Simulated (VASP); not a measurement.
Write an ASE script for VASP 6.6.1 that does the following.

```
Task                   : single point
Functional             : PBEsol
Potentials or basis    : VASP PAW PBE potentials, release 64 (Mo_sv_GW, Si_GW)
Cutoff                 : 550 eV
k mesh                 : 10 × 10 × 8
Occupations            : gaussian, width 0.05 eV
Spin                   : no spin polarisation
Further INCAR settings : ALGO = Normal; EDIFF = 1.00e-06; NBANDS = 16
```

The structure of SiMo lies in SiMo.cif:

```cif
data_SiMo
_cell_length_a 3.13358816
_cell_length_b 3.13358816
_cell_length_c 3.52334100
_cell_angle_alpha 90.00000000
_cell_angle_beta 90.00000000
_cell_angle_gamma 120.00000000
_space_group_name_H-M_alt 'P-6m2'
_space_group_name_Hall 'P -6 2'
_space_group_IT_number 187
loop_
_space_group_symop_operation_xyz
'x,y,z'
'-x+y,-x,-z'
'-y,x-y,z'
'x,y,-z'
'-x+y,-x,z'
'-y,x-y,-z'
'-y,-x,-z'
'x,x-y,z'
'-x+y,y,-z'
'-y,-x,z'
'x,x-y,-z'
'-x+y,y,z'
loop_
_atom_site_label
_atom_site_type_symbol
_atom_site_symmetry_multiplicity
_atom_site_Wyckoff_symbol
_atom_site_fract_x
_atom_site_fract_y
_atom_site_fract_z
_atom_site_occupancy
Mo1 Mo 1 b 0.0000000000 0.0000000000 0.5000000000 1
Si1 Si 1 e 0.6666666667 0.3333333333 0.0000000000 1
```

The cell comes from a database or a generator and needn't be the stable form of this composition.

These files were run (other wordings do the same):

run.py

```python
from ase.calculators.vasp import Vasp
from ase.dft.bandgap import bandgap
from ase.io import read

atoms = read('SiMo.cif', primitive_cell=True, subtrans_included=False)
calc = Vasp(
    directory='calc',
    xc='pbesol',
    pp='PBE',
    setups='gw',
    prec='Accurate',
    encut=550,
    ediff=1e-06,
    ismear=0,
    sigma=0.05,
    lreal=False,
    lasph=True,
    nelm=60,
    algo='Normal',
    isif=2,
    lwave=False,
    lcharg=False,
    kpts=[10, 10, 8],
    gamma=True,
    nbands=16,
)
atoms.calc = calc

print('energy (eV):', atoms.get_potential_energy())
print('free energy (eV):', atoms.get_potential_energy(force_consistent=True))
print('forces (eV/A):')
print(atoms.get_forces())
print('stress (eV/A^3, Voigt):', atoms.get_stress())
print('Fermi level (eV):', calc.get_fermi_level())
gap, top, bottom = bandgap(calc)
print('band gap (eV):', gap, 'from (spin, k, band)', top, 'to', bottom)
```

Potentials or basis: VASP PAW PBE potentials, release 64 (Mo_sv_GW, Si_GW).

Command:

```sh
$ python run.py
```

Results of the run:

```json
{"Pressure": "-6.4 GPa", "Band gap on the k mesh": "none (metal or under the smearing width)"}
```

Caveat: the PAW data sets were made with another functional, which shifts forces and pressure a little.

It took 19 s on 1 thread of Intel(R) Xeon(R) Platinum 8488C (Sapphire Rapids), with other jobs on the host, peak memory 0.19 GiB.
